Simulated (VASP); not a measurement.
# K (Pm-3m) in VASP: reference runs, part 2 of 2

VASP 6.6.1. The steps go on from the part before.

### 3 Single point, PBE (cell strained at random at fixed volume)

The input, INCAR:

```
SYSTEM = K
PREC = Accurate
ENCUT = 520
EDIFF = 1E-7
ISMEAR = -1
SIGMA = 0.05
LREAL = .False.
LASPH = .True.
NELM = 80
ALGO = Normal
ISIF = 2
LWAVE = .False.
LCHARG = .True.
GGA = PE
LELF = .True.
LVHAR = .True.
NBANDS = 10
```

The input, KPOINTS:

```
Automatic mesh
0
Gamma
  6 6 6
  0 0 0
```

The input, POSCAR:

```
K
1.0
    4.2842340000      0.0662860000     -0.0631490000
    0.0662860000      4.3104980000     -0.0386330000
   -0.0631490000     -0.0386330000      4.3390380000
K
1
Direct
   -0.0048490000      0.0001300000      0.0026810000
```

Potentials or basis: VASP PAW PBE potentials, release 64 (K_sv).

Started as:

```console
cat potpaw_PBE.64/K_sv/POTCAR > POTCAR
mpirun -np 1 vasp_std > vasp.out
```

OUTCAR:

```text
SYSTEM = K
   PREC = Accurate
   ENCUT = 520
   EDIFF = 1E-7
   ISMEAR = -1
   LREAL = .False.
   LASPH = .True.
   NELM = 80
   ISIF = 2
   GGA = PE

 ion  position               nearest neighbor table
   1  0.995  0.000  0.003-

  LATTYP: Found a triclinic cell.
 ALAT       =     4.3111807374
 B/A-ratio  =     1.4060056914
 C/A-ratio  =     0.9939764403
 COS(alpha) =     0.0009639348
 COS(beta)  =     0.0309700126
 COS(gamma) =     0.6982874046

  Lattice vectors:

 A1 = (   0.0662860000,   4.3104980000,  -0.0386330000)
 A2 = (   0.0031370000,   4.2718650000,   4.3004050000)
 A3 = (   4.2842340000,   0.0662860000,  -0.0631490000)

Analysis of symmetry for initial positions (statically):
=====================================================================
 Subroutine PRICEL returns:
 Original cell was already a primitive cell.

 Routine SETGRP: Setting up the symmetry group for a
 triclinic supercell.

 Subroutine GETGRP returns: Found  2 space group operations
 (whereof  1 operations were pure point group operations)
 out of a pool of  2 trial point group operations.

The static configuration has the point symmetry C_1 .
 The point group associated with its full space group is S_2 .

Analysis of symmetry for dynamics (positions and initial velocities):
=====================================================================
 Subroutine PRICEL returns:
 Original cell was already a primitive cell.

 Routine SETGRP: Setting up the symmetry group for a
 triclinic supercell.

 Subroutine GETGRP returns: Found  2 space group operations
 (whereof  1 operations were pure point group operations)
 out of a pool of  2 trial point group operations.

The dynamic configuration has the point symmetry C_1 .
 The point group associated with its full space group is S_2 .

 Subroutine INISYM returns: Found  2 space group operations
 (whereof  1 operations are pure point group operations),
 and found     1 'primitive' translations

----------------------------------------------------------------------------------------

                                     Primitive cell

  volume of cell :      80.0875

  direct lattice vectors                    reciprocal lattice vectors
     4.284234000  0.066286000 -0.063149000     0.233518675 -0.003560829  0.003366854
     0.066286000  4.310498000 -0.038633000    -0.003560829  0.232064568  0.002014384
    -0.063149000 -0.038633000  4.339038000     0.003366854  0.002014384  0.230532767

  length of vectors
     4.285212083  4.311180737  4.339669466     0.233570090  0.232100626  0.230566151

  position of ions in fractional coordinates (direct lattice)
     0.995151000  0.000130000  0.002681000

  ion indices of the primitive-cell ions
   primitive index   ion index
                 1           1

----------------------------------------------------------------------------------------

 KPOINTS: Automatic mesh

Automatic generation of k-mesh.
 Grid dimensions read from file:
 generate k-points for:    6    6    6

 Generating k-lattice:

  Cartesian coordinates                     Fractional coordinates (reciprocal lattice)
     0.038919779 -0.000593472  0.000561142     0.166666667 -0.000000000  0.000000000
    -0.000593472  0.038677428  0.000335731     0.000000000  0.166666667  0.000000000
     0.000561142  0.000335731  0.038422128     0.000000000 -0.000000000  0.166666667

  Length of vectors
     0.038928348  0.038683438  0.038427692

  Shift w.r.t. Gamma in fractional coordinates (k-lattice)
     0.000000000  0.000000000  0.000000000

 Subroutine IBZKPT returns following result:
 ===========================================

 Found    112 irreducible k-points:

 Following reciprocal coordinates:
            Coordinates               Weight
  0.000000  0.000000  0.000000      1.000000
  0.166667  0.000000 -0.000000      2.000000
  0.333333  0.000000 -0.000000      2.000000
  0.500000  0.000000 -0.000000      1.000000
  0.000000  0.166667 -0.000000      2.000000
  0.166667  0.166667 -0.000000      2.000000
[... 42 lines left out ...]
 -0.333333 -0.333333  0.166667      2.000000
 -0.166667 -0.333333  0.166667      2.000000
 [... further k-points ...]
   k-points           NKPTS =    112   k-points in BZ     NKDIM =    112   number of bands    NBANDS=     10
   number of dos      NEDOS =    301   number of ions     NIONS =      1
   total plane-waves  NPLWV =  32768
   dimension x,y,z NGX =    32 NGY =   32 NGZ =   32
   dimension x,y,z NGXF=    64 NGYF=   64 NGZF=   64
   ions per type =               1
   NGX,Y,Z   is equivalent  to a cutoff of  12.41, 12.34, 12.26 a.u.
   NGXF,Y,Z  is equivalent  to a cutoff of  24.83, 24.68, 24.52 a.u.
 SYSTEM =  K
   PREC   = accura    normal or accurate (medium, high low for compatibility)
   ISTART =      0    job   : 0-new  1-cont  2-samecut
   ICHARG =      2    charge: 1-file 2-atom 10-const
   ISPIN  =      1    spin polarized calculation?
   LNONCOLLINEAR =      F non collinear calculations
   LSORBIT =      F    spin-orbit coupling
   LASPH  =      T    aspherical Exc in radial PAW
   ENCUT  =  520.0 eV  38.22 Ry    6.18 a.u.   7.97  8.02  8.07*2*pi/ulx,y,z
   NELM   =     80;   NELMIN=  2; NELMDL= -5     # of ELM steps
   EDIFF  = 0.1E-06   stopping-criterion for ELM
   LREAL  =      F    real-space projection
   EDIFFG = 0.1E-05   stopping-criterion for IOM
   NSW    =      0    number of steps for IOM
   IBRION =     -1    ionic relax: 0-MD 1-quasi-New 2-CG
   NFREE  =      0    steps in history (QN), initial steepest desc. (CG)
   ISIF   =      2    stress and relaxation
   ISYM   =      2    0-nonsym 1-usesym 2-fastsym
   POTIM  = 0.5000    time-step for ionic-motion
   TEBEG  =    0.0;   TEEND  =   0.0 temperature during run
   PSTRESS=    0.0 pullay stress
   NELECT =       9.0000    total number of electrons
   NUPDOWN=      -1.0000    fix difference up-down
   EMIN   =  10.00;   EMAX   =-10.00  energy-range for DOS
   EFERMI =   0.00;   METHOD = LEGACY
   ISMEAR =    -1;   SIGMA  =   0.05  broadening in eV -4-tet -1-fermi 0-gaus
   EFERMI_NEDOS =   21; number of points for ismear=-14 and -15
   IALGO  =     38    algorithm
   IMIX   =      4    mixing-type and parameters
     AMIX     =   0.40;   BMIX     =  1.00
     AMIX_MAG =   1.60;   BMIX_MAG =  1.00
  volume/ion in A,a.u.               =      80.09       540.46
  Fermi-wavevector in a.u.,A,eV,Ry     =   0.790013  1.492908  8.491671  0.624120
  Thomas-Fermi vector in A             =   1.895269
   LORBIT       =      0    0 simple, 1 ext, 2 COOP (PROOUT), +10 PAW based schemes
   GGA     = PE    functional components
   LHFCALC =     F    Hartree Fock is set to
   AEXX    =    0.0000 exact exchange contribution
   IVDW    =     0    specifies the selected vdW correction
   LEPSILON=     F    determine dielectric tensor
   LRPA    =     F    only Hartree local field effects (RPA)
 non-spin polarized calculation
  energy-cutoff  :      520.00
  volume of cell :       80.09
 maximum number of plane-waves:      2184
   NGX = 15   NGY = 17   NGZ = 17

 number of electron       9.0000001 magnetization

 Free energy of the ion-electron system (eV)
  ---------------------------------------------------
  ext. energy  EPLUGINS =         0.00000000
  ---------------------------------------------------
  free energy    TOTEN  =        -0.94039264 eV

  energy without entropy =       -0.93138716  energy(sigma->0) =       -0.93588990

 E-fermi :  -0.2038     XC(G=0):  -5.4401

 val. band max:       -0.2073710930   @ k =   0.3333   0.3333   0.1667
 cond. band min:      -0.1895504503   @ k =   0.1667  -0.3333   0.3333
 fundamental gap:      0.0178206428
 Fermi energy:        -0.2037700148

 k-point     1 :       0.0000    0.0000    0.0000
  band No.  band energies     occupation
      1     -32.6139      2.00000
      2     -16.0567      2.00000
      3     -16.0555      2.00000
      4     -16.0544      2.00000
      5      -2.3184      2.00000
      6       2.6091      0.00000
      7       2.6403      0.00000
      8       5.8346      0.00000
      9       5.8636      0.00000
     10       5.9388      0.00000
[... 495 lines left out ...]
 k-point    40 :       0.1667    0.5000    0.1667
  band No.  band energies     occupation
      1     -32.6078      2.00000
      2     -16.1335      2.00000
      3     -16.0672      2.00000
      4     -16.0665      2.00000
      5       0.2129      0.00048
      6       0.2560      0.00020
      7       3.2820      0.00000
      8       3.4294      0.00000
      9       4.2166      0.00000
     10       5.0083      0.00000

 [... further k-points ...]

------------------------ aborting loop because EDIFF is reached ----------------------------------------

  FORCE on cell =-STRESS in cart. coord.  units (eV):
  Direction    XX          YY          ZZ          XY          YZ          ZX
  --------------------------------------------------------------------------------------
  -------------------------------------------------------------------------------------
  Total        0.0070205     -0.0202765     -0.0487274      0.0399676     -0.0213314     -0.0375041
  in kB        0.1404465     -0.4056382     -0.9748081      0.7995647     -0.4267418     -0.7502819
  external PRESSURE =      -0.4133333 kB  Pullay stress =       0.0000000 kB

 VOLUME and BASIS-vectors are now :
 -----------------------------------------------------------------------------
  energy-cutoff  :      520.00
  volume of cell :       80.09
      direct lattice vectors                 reciprocal lattice vectors
     4.284234000  0.066286000 -0.063149000     0.233518675 -0.003560829  0.003366854
     0.066286000  4.310498000 -0.038633000    -0.003560829  0.232064568  0.002014384
    -0.063149000 -0.038633000  4.339038000     0.003366854  0.002014384  0.230532767

 POSITION                                       TOTAL-FORCE (eV/Angst)
 -----------------------------------------------------------------------------------
      4.26330      0.06642     -0.05121        -0.000000      0.000000      0.000000
 -----------------------------------------------------------------------------------
    total drift:                                0.000009     -0.000003     -0.000001

  FREE ENERGIE OF THE ION-ELECTRON SYSTEM (eV)
  ---------------------------------------------------
  free  energy   TOTEN  =        -0.9403926442 eV

  energy  without entropy=       -0.9313871593  energy(sigma->0) =       -0.93588990
```

stdout:

```text
POSCAR found type information on POSCAR K
 POSCAR found :  1 types and       1 ions
 scaLAPACK will be used
 LDA part: xc-table for (Slater+PW92), standard interpolation
 POSCAR, INCAR and KPOINTS ok, starting setup
 FFT: planning ... GRIDC
 FFT: planning ... GRID_SOFT
 FFT: planning ... GRID
 WAVECAR not read
 entering main loop
```

Wall time 76 s (1 thread of AMD EPYC 7R43 (Zen 3), shared host); peak memory 0.18 GiB.

Results:

```yaml
Free_energy: -0.9404 eV
Pressure: 0.0 GPa
Band_gap_on_the_k_mesh: none (metal or under the smearing width)
```
